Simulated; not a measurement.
Several inputs for LaGe2Pt2

Cell: a computed structure from the Materials Project (it need not be an observed phase), atoms as given.

Space group P2_1/c (No. 14); a = 9.8500, b = 4.4584, c = 8.8856 Å, β = 90.93°.

```csv
site,Wyckoff,site symmetry,x,y,z
La,4e,1,0.7566,0.7454,0.8717
Ge5,4e,1,0.0005,0.7581,0.1254
Ge6,4e,1,0.6208,0.1967,0.6099
Pt13,4e,1,0.4999,0.6817,0.6408
Pt14,4e,1,0.8769,0.2572,0.1227
```

One atom of each set is listed.

Reference run. Method: Kohn–Sham DFT, PBE, plane waves and PAW, scalar-relativistic, 420 eV cutoff, Γ-centred 4×8×4 k-points, Fermi–Dirac smearing 0.05 eV.

It gives V_zz (10²¹ V/m²) Pt13 9.20 (η 0.22), Ge5 -7.29 (η 0.20), La -3.24 (η 0.62), among others. Each of these runs changes the input as listed (caps on SCF iterations aside):

A. scf.occupations.width: 0.05 → not typed; scf.occupations.method: fermi_dirac → tetrahedron_uncorrected; scf.lower_state_search: not typed → off
B. scf.algorithm: not typed → density_mixing
C. scf.occupations: {method: fermi_dirac, width: 0.05} → {method: fermi_dirac, width: 1.0}

Problem. How does each run end, and how far do the gradients move?

Solution. 

| run | Pt13 V_zz (η) | Ge5 V_zz (η) | La V_zz (η) | largest change of a gradient tensor, all atoms | note |
| --- | --- | --- | --- | --- | --- |
| A | 10.15 (0.26) | -7.15 (0.20) | -3.27 (0.64) | 1.06 | converged |
| B | 9.20 (0.22) | -7.29 (0.20) | -3.24 (0.62) | 0.00 | converged |
| C | 3.69 (0.27) | -4.36 (0.21) | -2.71 (0.08) | 6.67 | converged |

Run C moves them most, on Pt13 (V_zz from 9.20 to 3.69); against its own size the tensor moves most on Pt14 among sites above 0.3 (by 1.93, V_zz from 1.93 to -3.16). Run C holds a smearing of electronvolts, so its numbers aren't properties of the crystal.

In run A the shift comes from scf.occupations: the other keys steer the path to self-consistency or leave the density as it is.

On the reference run: The run finds no gap above 0.1 eV (a metal, or nearly one), so the gradients can move by 10 % or more with the k-mesh. Spin–orbit coupling is left out, which by the program's warning shifts gradients at and beside heavy atoms such as Pt by some per cent, and by up to a factor of two.

Time and hardware: 4 timed runs behind this (inputs of 20 atoms) needed 42 to 68 s of wall time each, on 4 threads of Intel Xeon 6975P-C (Granite Rapids). Launch command: `dft run input.yaml --threads 4 --pin off --max-ram 10240MiB --backend cpu --events-out ev --progress --plain --runs-dir out`. The hosts were shared, so the times are rough. The program was a development build.
